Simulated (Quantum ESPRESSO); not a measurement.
**GdBi under changes of volume**

One of the cells (32.589 Å³/atom); the others are scaled copies at fixed shape and fractional positions:

```
Bi Gd
1.0
     0.00000    3.19415    3.19415
     3.19415    0.00000    3.19415
     3.19415    3.19415    0.00000
Bi Gd
1 1
Direct
  0.50000 0.50000 0.50000
  0.00000 0.00000 0.00000
```

The cell is a database's computed one.

```yaml
Program: Quantum ESPRESSO 7.5
Functional: PBEsol
Potentials_or_basis: SSSP 1.3 efficiency PBE
Cutoff: 748 eV
Density_cutoff: 5987 eV
k_mesh: 7 × 7 × 7
Occupations: fermi-dirac, width 0.05 eV
Spin: collinear spin, ferromagnetic start
Starting_moments: "[0.0, 7.0] μB"
```

| volume (Å³/atom) | energy over the lowest point (meV/atom) | pressure (GPa) |
| --- | --- | --- |
| 30.633 | ? | ? |
| 31.285 | 0.00 | -0.3 |
| 31.937 | 3.00 | -1.4 |
| 32.589 | 10.15 | -2.3 |
| 33.240 | 21.10 | -3.2 |
| 33.892 | 35.38 | -3.9 |
| 34.544 | 52.72 | -4.7 |

Problem. What does the run at 30.633 Å³/atom give?

Solution. Energy over the lowest point 1.66 meV/atom; pressure 0.9 GPa.

Worked out: A Birch-Murnaghan fit of order 3 (a polynomial in V^(-2/3)) to the other rows has its minimum at 31.18 Å³/atom, just outside them, with B0 = V·E''(V) = 56 GPa and B' = 4.2. It gives 1.68 meV/atom at 30.633 Å³/atom, against the run's 1.66, and -dE/dV = 1.0 GPa, against 0.9.

Energies are extrapolated to zero smearing.

Caveats: the potentials were made for another functional, which shifts forces and pressure; without U or exact exchange the f levels are misplaced, which can close gaps and shift moments and volumes.

Timing: 7 timed runs behind this (PBEsol single point; inputs of 2 atoms) took 78 s to 2.3 min of wall time each (median 2 min), on 2 MPI ranks of Intel Xeon 6975P-C (Granite Rapids). Launch command: `OMP_NUM_THREADS=1 mpirun -n 2 pw.x -nk 2 -in pw.in > pw.out`. The hosts were shared with other jobs.
